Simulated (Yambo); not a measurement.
SnS in Yambo: convergence with bands in self energy

The system is SnS.

```
Sn S
1.0
     0.00000    2.90000    2.90000
     2.90000    0.00000    2.90000
     2.90000    2.90000    0.00000
Sn S
1 1
Cartesian
  2.9000 2.9000 2.9000
  0.0000 0.0000 0.0000
```

Measurements of this composition are mostly on another form, of space group No. 62.

```yaml
Program: Yambo 5.3.0
Task: G0W0 quasiparticle levels
Functional: LDA
Potentials_or_basis: PseudoDojo 0.4.1 SR LDA standard
Cutoff: 980 eV
Density_cutoff: 3918 eV
k_mesh: 6 × 6 × 6
Occupations: fixed
Spin: no spin polarisation
k_mesh_of_the_self-consistent_run: 8 × 8 × 8
Form_of_the_LDA: PW92
Random_integration_of_the_Coulomb_term: yes
Direction_of_the_field_or_of_q_to_0: x + y + z
Broadening: 0.1 eV
States_corrected: Γ and the k points of the band edges
Frequency_dependence_of_W: plasmon pole
Terminator_of_the_band_sum_in_the_self-energy: none
Quasiparticle_equation: linearised (Newton)
Imaginary_frequency_of_the_plasmon-pole_fit: 27.2114 eV
Bands_in_the_response: 160
Bands_in_the_self-energy: 30
Cutoff_of_the_response_matrix: 6 Ry
Cutoff_of_exchange_and_Vxc: 72 Ry
Bands_corrected_first_last: "[9, 11]"
```

These are the settings of the first run; the series varies bands in self energy, with any setting tied to it.

| bands in self energy | quasiparticle gap at the points computed (eV) |
| --- | --- |
| 30 | 0.769 |
| 50 | 0.671 |
| 90 | 0.612 |
| 160 | 0.584 |

Against the tightest run, the quasiparticle gap at the points computed stays within 0.05 eV from 90 on. The tightest run that finished is the yardstick and may itself not be fully converged.

Caveat, for the tightest run too: the potentials hold a filled d shell without the s and p states of that shell, which can shift GW gaps by tenths of an eV, either way; this version prints the column dSc/dw multiplied by 27.2; the quasiparticle gap listed is the Kohn-Sham gap on the denser mesh of the self-consistent run plus the correction found on the GW mesh, so it differs from the gap in the log; spin-orbit coupling is left out, which moves the levels of the heavy elements.

Timing: 4 timed runs behind this (inputs of 2 atoms) took 27 s to 1.8 min of wall time each, on one thread of Arm Neoverse V1. The hosts were shared with other jobs, which can slow a run. The ground-state runs before Yambo's aren't counted.
